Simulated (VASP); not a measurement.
# SrCu2As2 (I4/mmm) in VASP: further runs

The runs below take SrCu2As2 through relaxation of cell and atoms, with PBEsol.

Program: VASP 6.6.1. These are calculated values, not measurements. Logs are shortened: lines on timing, memory, paths and dates and some standing lists are left out, and cuts for length are marked.

**1. Starting point**

It takes space group I4/mmm (No. 139, tetragonal). The conventional cell has a = 4.186 Å, b = 4.186 Å, c = 10.822 Å, α = 90.00°, β = 90.00°, γ = 90.00°. Around Sr (site symmetry 4/mmm) lie 8 As at 3.28 Å and 8 Cu at 3.42 Å. As (site symmetry 4mm) is surrounded by 4 Cu at 2.46 Å and 1 As at 2.81 Å. Around Cu (site symmetry -4m2) lie 4 As at 2.46 Å.

The cell is a database's computed one.

**2. Relaxation of cell and atoms, PBEsol, target pressure 10 GPa, at which the enthalpy is minimised**

Input file INCAR:

```
PREC = Accurate
ENCUT = 600
EDIFF = 1E-7
ISMEAR = -1
SIGMA = 0.05
LREAL = F
LASPH = T
NELM = 100
ALGO = Normal
ISIF = 3
LWAVE = F
LCHARG = F
GGA = PS
IBRION = 2
NSW = 60
EDIFFG = -0.01
PSTRESS = 100
```

Input file KPOINTS:

```
regular mesh
0
Gamma
  7 7 7
```

Input file POSCAR:

```
SrCu2As2
1.0
   -2.0927710512      2.0927710512      5.4109301917
    2.0927710512     -2.0927710512      5.4109301917
    2.0927710512      2.0927710512     -5.4109301917
Sr As Cu
1 2 2
Direct
    0.0000000000      0.0000000000      0.0000000000
    0.3702685700      0.3702685700      0.0000000000
    0.6297314300      0.6297314300      0.0000000000
    0.7500000000      0.2500000000      0.5000000000
    0.2500000000      0.7500000000      0.5000000000
```

Potentials or basis: VASP PAW PBE potentials, release 64 (Sr_sv, As, Cu).

The run is started by

```bash
cat potpaw_PBE.64/Sr_sv/POTCAR potpaw_PBE.64/As/POTCAR potpaw_PBE.64/Cu/POTCAR > POTCAR
mpirun -np 1 vasp_std > vasp.out
```

OUTCAR:

```text
PREC = Accurate
   ENCUT = 600
   EDIFF = 1E-7
   ISMEAR = -1
   LREAL = F
   LASPH = T
   NELM = 100
   ISIF = 3
   GGA = PS
   IBRION = 2
   NSW = 60
   EDIFFG = -0.01
   PSTRESS = 100

 ion  position               nearest neighbor table
   1  0.000  0.000  0.000-   3 3.28   3 3.28   3 3.28   2 3.28   3 3.28   2 3.28   2 3.28   2 3.28
                             5 3.42   5 3.42   4 3.42   4 3.42   4 3.42   5 3.42   5 3.42   4 3.42
   2  0.370  0.370  0.000-   4 2.46   5 2.46   5 2.46   4 2.46   3 2.81   1 3.28   1 3.28   1 3.28
                             1 3.28   1 4.01
   3  0.630  0.630  0.000-   4 2.46   5 2.46   5 2.46   4 2.46   2 2.81   1 3.28   1 3.28   1 3.28
                             1 3.28   1 4.01
   4  0.750  0.250  0.500-   3 2.46   2 2.46   2 2.46   3 2.46   1 3.42   1 3.42   1 3.42   1 3.42

   5  0.250  0.750  0.500-   3 2.46   2 2.46   2 2.46   3 2.46   1 3.42   1 3.42   1 3.42   1 3.42

  LATTYP: Found a body centered tetragonal cell.
 ALAT       =     4.1855421024
 C/A-ratio  =     2.5855337537

  Lattice vectors:

 A1 = (  -2.0927710512,   2.0927710512,   5.4109301917)
 A2 = (   2.0927710512,  -2.0927710512,   5.4109301917)
 A3 = (   2.0927710512,   2.0927710512,  -5.4109301917)

Analysis of symmetry for initial positions (statically):
=====================================================================
 Subroutine PRICEL returns:
 Original cell was already a primitive cell.

 Routine SETGRP: Setting up the symmetry group for a
 body centered tetragonal supercell.

 Subroutine GETGRP returns: Found 16 space group operations
 (whereof 16 operations were pure point group operations)
 out of a pool of 16 trial point group operations.

The static configuration has the point symmetry D_4h.

Analysis of symmetry for dynamics (positions and initial velocities):
=====================================================================
 Subroutine PRICEL returns:
 Original cell was already a primitive cell.

 Routine SETGRP: Setting up the symmetry group for a
 body centered tetragonal supercell.

 Subroutine GETGRP returns: Found 16 space group operations
 (whereof 16 operations were pure point group operations)
 out of a pool of 16 trial point group operations.

The dynamic configuration has the point symmetry D_4h.

 Subroutine INISYM returns: Found 16 space group operations
 (whereof 16 operations are pure point group operations),
 and found     1 'primitive' translations

----------------------------------------------------------------------------------------

                                     Primitive cell

  volume of cell :      94.7928

  direct lattice vectors                    reciprocal lattice vectors
    -2.092771051  2.092771051  5.410930192     0.000000000  0.238917678  0.092405554
     2.092771051 -2.092771051  5.410930192     0.238917678  0.000000000  0.092405554
     2.092771051  2.092771051 -5.410930192     0.238917678  0.238917678  0.000000000

  length of vectors
     6.167458706  6.167458706  6.167458706     0.256164875  0.256164875  0.337880620

  position of ions in fractional coordinates (direct lattice)
     0.000000000  0.000000000  0.000000000
     0.370268570  0.370268570  0.000000000
     0.629731430  0.629731430  0.000000000
     0.750000000  0.250000000  0.500000000
     0.250000000  0.750000000  0.500000000

  ion indices of the primitive-cell ions
   primitive index   ion index
                 1           1
                 2           2
                 3           3
                 4           4
                 5           5

----------------------------------------------------------------------------------------

 KPOINTS: regular mesh

Automatic generation of k-mesh.
 Grid dimensions read from file:
 generate k-points for:    7    7    7

 Generating k-lattice:

  Cartesian coordinates                     Fractional coordinates (reciprocal lattice)
     0.000000000  0.034131097  0.013200793     0.142857143  0.000000000 -0.000000000
     0.034131097  0.000000000  0.013200793     0.000000000  0.142857143 -0.000000000
     0.034131097  0.034131097  0.000000000     0.000000000  0.000000000  0.142857143

  Length of vectors
     0.036594982  0.036594982  0.048268660

  Shift w.r.t. Gamma in fractional coordinates (k-lattice)
     0.000000000  0.000000000  0.000000000

 Subroutine IBZKPT returns following result:
 ===========================================

 Found     40 irreducible k-points:

 Following reciprocal coordinates:
            Coordinates               Weight
  0.000000  0.000000  0.000000      1.000000
  0.142857 -0.000000  0.000000      8.000000
  0.285714  0.000000 -0.000000      8.000000
  0.428571  0.000000  0.000000      8.000000
  0.142857  0.142857  0.000000      8.000000
  0.285714  0.142857 -0.000000     16.000000
[... 16 lines left out ...]
 -0.142857  0.285714  0.142857      8.000000
 -0.428571  0.428571  0.142857      8.000000
 [... further k-points ...]
   k-points           NKPTS =     40   k-points in BZ     NKDIM =     40   number of bands    NBANDS=     25
   number of dos      NEDOS =    301   number of ions     NIONS =      5
   total plane-waves  NPLWV = 125000
   dimension x,y,z NGX =    50 NGY =   50 NGZ =   50
   dimension x,y,z NGXF=   100 NGYF=  100 NGZF=  100
   ions per type =               1   2   2
   NGX,Y,Z   is equivalent  to a cutoff of  13.48, 13.48, 13.48 a.u.
   NGXF,Y,Z  is equivalent  to a cutoff of  26.96, 26.96, 26.96 a.u.
 SYSTEM =  unknown system
   PREC   = accura    normal or accurate (medium, high low for compatibility)
   ISTART =      0    job   : 0-new  1-cont  2-samecut
   ICHARG =      2    charge: 1-file 2-atom 10-const
   ISPIN  =      1    spin polarized calculation?
   LNONCOLLINEAR =      F non collinear calculations
   LSORBIT =      F    spin-orbit coupling
   LASPH  =      T    aspherical Exc in radial PAW
   ENCUT  =  600.0 eV  44.10 Ry    6.64 a.u.  12.32 12.32 12.32*2*pi/ulx,y,z
   NELM   =    100;   NELMIN=  2; NELMDL= -5     # of ELM steps
   EDIFF  = 0.1E-06   stopping-criterion for ELM
   LREAL  =      F    real-space projection
   EDIFFG = -.1E-01   stopping-criterion for IOM
   NSW    =     60    number of steps for IOM
   IBRION =      2    ionic relax: 0-MD 1-quasi-New 2-CG
   NFREE  =      1    steps in history (QN), initial steepest desc. (CG)
   ISIF   =      3    stress and relaxation
   ISYM   =      2    0-nonsym 1-usesym 2-fastsym
   POTIM  = 0.5000    time-step for ionic-motion
   TEBEG  =    0.0;   TEEND  =   0.0 temperature during run
   PSTRESS=  100.0 pullay stress
   NELECT =      42.0000    total number of electrons
   NUPDOWN=      -1.0000    fix difference up-down
   EMIN   =  10.00;   EMAX   =-10.00  energy-range for DOS
   EFERMI =   0.00;   METHOD = LEGACY
   ISMEAR =    -1;   SIGMA  =   0.05  broadening in eV -4-tet -1-fermi 0-gaus
   EFERMI_NEDOS =   21; number of points for ismear=-14 and -15
   IALGO  =     38    algorithm
   IMIX   =      4    mixing-type and parameters
     AMIX     =   0.40;   BMIX     =  1.00
     AMIX_MAG =   1.60;   BMIX_MAG =  1.00
  volume/ion in A,a.u.               =      18.96       127.94
  Fermi-wavevector in a.u.,A,eV,Ry     =   1.248052  2.358477 21.192907  1.557635
  Thomas-Fermi vector in A             =   2.382157
   LORBIT       =      0    0 simple, 1 ext, 2 COOP (PROOUT), +10 PAW based schemes
   GGA     = PS    functional components
   LHFCALC =     F    Hartree Fock is set to
   AEXX    =    0.0000 exact exchange contribution
   IVDW    =     0    specifies the selected vdW correction
   LEPSILON=     F    determine dielectric tensor
   LRPA    =     F    only Hartree local field effects (RPA)
 conjugate gradient relaxation of ions
 non-spin polarized calculation
  energy-cutoff  :      600.00
  volume of cell :       94.79
 maximum number of plane-waves:      3194
 NGX is ok and might be reduce to    50
   NGX = 25   NGY = 25   NGZ = 25

--------------------------------------- Ionic step        1  -------------------------------------------

 number of electron      42.0000009 magnetization

 Free energy of the ion-electron system (eV)
  ---------------------------------------------------
  ext. energy  EPLUGINS =         0.00000000
  ---------------------------------------------------
  free energy    TOTEN  =       -23.34703987 eV

  energy without entropy =      -23.32966751  energy(sigma->0) =      -23.33835369

------------------------ aborting loop because EDIFF is reached ----------------------------------------

  FORCE on cell =-STRESS in cart. coord.  units (eV):
  Direction    XX          YY          ZZ          XY          YZ          ZX
  --------------------------------------------------------------------------------------
  -------------------------------------------------------------------------------------
  Total       -1.2420365     -1.2420365     -0.6470708      0.0000000      0.0000000      0.0000000
  in kB      -20.9927622    -20.9927622    -10.9367177      0.0000000      0.0000000      0.0000000
  external PRESSURE =    -117.6407474 kB  Pullay stress =     100.0000000 kB
[... 106 lines left out ...]
  energy  without entropy=      -23.1029411200  energy(sigma->0) =      -23.11251439

  enthalpy is  TOTEN    =       -17.8617533906 eV   P V=        5.2603342750

[... ionic steps 4 to 12 ...]

--------------------------------------- Ionic step       13  -------------------------------------------

 number of electron      42.0000011 magnetization

------------------------ aborting loop because EDIFF is reached ----------------------------------------
[... 77 lines left out ...]
--------------------------------------- Ionic step       15  -------------------------------------------

 number of electron      42.0000009 magnetization

 Free energy of the ion-electron system (eV)
  ---------------------------------------------------
  ext. energy  EPLUGINS =         0.00000000
  ---------------------------------------------------
  free energy    TOTEN  =       -23.09856507 eV

  energy without entropy =      -23.08011381  energy(sigma->0) =      -23.08933944

 E-fermi :   6.8291     XC(G=0): -11.3411

 val. band max:        6.8113512829   @ k =  -0.1429  -0.2857   0.1429
 cond. band min:       6.8557706609   @ k =   0.4286   0.1429   0.0000
 fundamental gap:      0.0444193780
 Fermi energy:         6.8290761523

 k-point     1 :       0.0000    0.0000    0.0000
  band No.  band energies     occupation
      1     -28.1695      2.00000
      2     -10.4071      2.00000
      3     -10.2838      2.00000
      4     -10.2838      2.00000
      5      -6.8830      2.00000
      6      -3.7425      2.00000
[... 661 lines left out ...]
     24       9.7122      0.00000
     25      11.9518      0.00000

 [... further k-points ...]

------------------------ aborting loop because EDIFF is reached ----------------------------------------

  FORCE on cell =-STRESS in cart. coord.  units (eV):
  Direction    XX          YY          ZZ          XY          YZ          ZX
  --------------------------------------------------------------------------------------
  -------------------------------------------------------------------------------------
  Total        5.1596940      5.1596940      5.1790406      0.0000000     -0.0000000      0.0000000
  in kB       99.0903605     99.0903605     99.4619060      0.0000000     -0.0000000      0.0000000
  external PRESSURE =      -0.7857910 kB  Pullay stress =     100.0000000 kB
[... 24 lines left out ...]
  energy  without entropy=      -23.0801138109  energy(sigma->0) =      -23.08933944

  enthalpy is  TOTEN    =       -17.8915056339 eV   P V=        5.2070594339

 reached required accuracy - stopping structural energy minimisation
```

It took 37 min on 1 thread of Intel Xeon Platinum 8488C (Sapphire Rapids), shared host; peak memory 0.47 GiB.

What came out:

```yaml
Free_energy: -23.0986 eV
Relaxed_volume: 16.69 Å³/atom
Relaxed_cell: a = 5.875 Å, b = 5.875 Å, c = 5.875 Å, α = 139.89°, β = 139.89°, γ = 58.03°
Space_group_after_relaxing_to_0.05_Å: I4/mmm (No. 139)
Energy_change_on_relaxing_the_enthalpy_is_what_falls: +49.7 meV/atom
Ionic_steps: 15
Pressure_after_relaxing: 9.9 GPa
Largest_force_after_relaxing: 0.003 eV/Å
Band_gap_on_the_k_mesh: none (metal or under the smearing width)
```

Forces on the atoms (eV/Å):
```
Sr   0.000  0.000  0.000
As   0.000  0.000  0.003
As   0.000  0.000 -0.003
Cu   0.000  0.000  0.000
Cu   0.000  0.000  0.000
```

The path:
| step | energy change (eV) | largest force (eV/Å) | pressure (GPa) | volume (Å³) |
| --- | --- | --- | --- | --- |
| 1 | 0.0000 | 0.0006 | -1.76 | 94.79 |
| 2 | 0.9657 | 1.2397 | 23.52 | 76.95 |
| 3 | 0.2250 | 0.5709 | 9.86 | 84.28 |
| 4 | 0.2375 | 0.5854 | 10.14 | 84.08 |
| 5 | 0.2385 | 0.2873 | 10.15 | 83.70 |
| 6 | 0.2525 | 0.0090 | 10.20 | 83.37 |
| 7 | 0.2534 | 0.0033 | 10.18 | 83.36 |
| 8 | 0.2379 | 0.0180 | 9.79 | 83.61 |
| 9 | 0.2428 | 0.0128 | 9.94 | 83.53 |
| 10 | 0.2436 | 0.0037 | 9.95 | 83.51 |
| 11 | 0.2462 | 0.0246 | 10.00 | 83.47 |
| 12 | 0.2524 | 0.0801 | 10.11 | 83.37 |
| 13 | 0.2476 | 0.0380 | 10.01 | 83.44 |
| 14 | 0.2478 | 0.0296 | 9.97 | 83.44 |
| 15 | 0.2485 | 0.0031 | 9.92 | 83.43 |

Final structure:
```yaml
crystal:
  lattice:
    - [-2.01485, 2.01485, 5.13758]
    - [2.01485, -2.01485, 5.13758]
    - [2.01485, 2.01485, -5.13758]
  atoms:
    - { symbol: Sr, position: [0.00000, 0.00000, 0.00000] }
    - { symbol: As, position: [0.37499, 0.37499, 0.00000] }
    - { symbol: As, position: [0.62501, 0.62501, 0.00000] }
    - { symbol: Cu, position: [0.75000, 0.25000, 0.50000] }
    - { symbol: Cu, position: [0.25000, 0.75000, 0.50000] }
```

Caveat: the cell is relaxed towards a set pressure, so the enthalpy falls and the energy may rise; the PAW data sets were made with another functional, which shifts forces and pressure a little.

**3. Relaxation of cell and atoms, PBEsol, target pressure 2 GPa, at which the enthalpy is minimised**

INCAR, as its differences from that of step 2:

```diff
@@ -16,2 +16,2 @@
 EDIFFG = -0.01
-PSTRESS = 100
+PSTRESS = 20
```

KPOINTS is that of step 2.

POSCAR is that of step 2.

Potentials or basis: VASP PAW PBE potentials, release 64 (Sr_sv, As, Cu).

The run is started by

```bash
cat potpaw_PBE.64/Sr_sv/POTCAR potpaw_PBE.64/As/POTCAR potpaw_PBE.64/Cu/POTCAR > POTCAR
mpirun -np 1 vasp_std > vasp.out
```

It took 24 min on 1 thread of Intel Xeon Platinum 8488C (Sapphire Rapids), shared host; peak memory 0.45 GiB.

It converged, with:

```yaml
Free_energy: -23.3490 eV
Relaxed_volume: 18.07 Å³/atom
Relaxed_cell: a = 6.120 Å, b = 6.120 Å, c = 6.120 Å, α = 140.92°, β = 140.92°, γ = 56.45°
Space_group_after_relaxing_to_0.05_Å: I4/mmm (No. 139)
Energy_change_on_relaxing_the_enthalpy_is_what_falls: -0.4 meV/atom
Ionic_steps: 10
Pressure_after_relaxing: 2.1 GPa
Band_gap_on_the_k_mesh: none (metal or under the smearing width)
```

The path:
| step | energy change (eV) | largest force (eV/Å) | pressure (GPa) | volume (Å³) |
| --- | --- | --- | --- | --- |
| 1 | 0.0000 | 0.0006 | -1.76 | 94.79 |
| 2 | 0.0333 | 0.2848 | 3.96 | 88.81 |
| 3 | 0.0003 | 0.1891 | 2.05 | 90.60 |
| 4 | -0.0015 | 0.1122 | 2.01 | 90.49 |
| 5 | -0.0012 | 0.0206 | 2.03 | 90.31 |
| 6 | -0.0013 | 0.0155 | 2.01 | 90.32 |
| 7 | -0.0015 | 0.0106 | 2.02 | 90.32 |
| 8 | -0.0018 | 0.0036 | 2.06 | 90.34 |
| 9 | -0.0021 | 0.0088 | 2.06 | 90.36 |
| 10 | -0.0020 | 0.0019 | 2.06 | 90.35 |

Final structure:
```
Sr As Cu
1.0
    -2.04667    2.04667    5.39207
     2.04667   -2.04667    5.39207
     2.04667    2.04667   -5.39207
Sr As Cu
1 2 2
Cartesian
  0.0000 0.0000 0.0000
  0.0000 0.0000 4.0136
  0.0000 0.0000 6.7705
  0.0000 2.0467 2.6960
  2.0467 0.0000 2.6960
```

Levels at points of the mesh, in eV from the Fermi level:
```csv
k point,band 17,band 18,band 19,band 20,band 21,band 22,band 23,band 24,band 25
"(0.00, 0.00, 0.00)",-2.50,-2.21,-2.21,0.06,0.06,0.39,2.23,2.24,2.44
```

Caveat: the cell is relaxed towards a set pressure, so the enthalpy falls and the energy may rise; the PAW data sets were made with another functional, which shifts forces and pressure a little.

(Continued in part 2 of 2.)
